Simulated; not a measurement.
# InGaAs2: a tetragonal deformation path

An exercise on one series of results from a longer session: the logs are not shown, and one member is left open.

Method: DFT r2SCAN, scalar-relativistic, plane waves, PAW.

2 further runs of the same task are left out: 2 set aside as unsound or not needed.

### Starting point

Symmetry: P-4m2, No. 115, tetragonal system. Conventional cell: a = 4.153 Å, b = 4.153 Å, c = 5.922 Å, α = 90.00°, β = 90.00°, γ = 90.00°. In (site symmetry -4m2) has 4 As at 2.62 Å in its first shell of neighbours. Ga (site symmetry -4m2) is surrounded by 4 As at 2.48 Å. Around As (site symmetry 2mm) lie 2 Ga at 2.48 Å and 2 In at 2.62 Å.

Structure file:

```
In Ga As
1.0
     4.15328    0.00000    0.00000
     0.00000    4.15328    0.00000
     0.00000    0.00000    5.92230
In Ga As
1 1 2
Cartesian
  0.0000 0.0000 2.9612
  2.0766 2.0766 0.0000
  2.0766 0.0000 4.5595
  0.0000 2.0766 1.3628
```

It goes back to an entry of the Materials Project, which need not be the stable form.

It is the result of an earlier relaxation at this level (volume 25.54 Å³/atom; gap on the mesh: 0.30 eV).

The first run:

Input file input.yaml:

```yaml
crystal:
  lattice:
    - [4.1532821655, 0.0, 0.0]
    - [0.0, 4.1532821655, 0.0]
    - [0.0, 0.0, 5.9223026311]
  atoms:
    - { symbol: In, position: [0.0, 0.0, 0.5] }
    - { symbol: Ga, position: [0.5, 0.5, 0.0] }
    - { symbol: As, position: [0.5, 0.0, 0.7698871174] }
    - { symbol: As, position: [0.0, 0.5, 0.2301128826] }
basis:
  ecutwfc: 500
kpoints:
  mp_grid: { grid: [10, 10, 6] }
hamiltonian:
  xc: r2scan
scf:
  occupations: { method: gaussian, width: 0.03 }
output:
  forces: true
  stress: true
  eigenvalues: true
```

Run with:

```
$ dft run input.yaml --threads 1 --pin off --max-ram 2560MiB --backend cpu --events-out ev --progress --plain --runs-dir out
```

Among the steps run: Zero of the scan; At ρ = 0.850; ρ = 1.200; ρ = 0.920; At ρ = 1.100.

One of the session's tables, all rows but one given; the rest of the session is left out.

```
    ρ  ΔE (meV/atom)  pressure (GPa)  gap on the mesh (eV)
0.850           56.1            -0.4                  0.07
0.920              ?               ?                     ?
1.000            0.0             0.0                  0.30
1.100           27.0            -0.2                  0.05
1.200          109.0            -0.5                  0.00
```

**Question.** Estimate the row for ρ = 0.920.

Worked estimate for «ΔE (meV/atom)». A straight line through the neighbours (0.850, 56.1) and (1.000, 0.0) gives 56.1 + (0.0 − 56.1) × (0.920 − 0.850) / (1.000 − 0.850) = 29.9; a parabola fitted to 3 rows on both sides gives 15.5.

The run gave: ΔE (meV/atom): 16.7; pressure (GPa): -0.1; gap on the mesh (eV): 0.19. In «ΔE (meV/atom)» the line misses by +13.2 and the parabola by -1.2.

Timing: 5 of the runs behind this (r2SCAN single point; inputs of 4 atoms) took 97 s to 2.2 min of wall time each (median 1.7 min), on one thread of Intel Xeon at 2.5 GHz (Skylake/Cascade Lake). The hosts were shared with other jobs. The program was a development build.
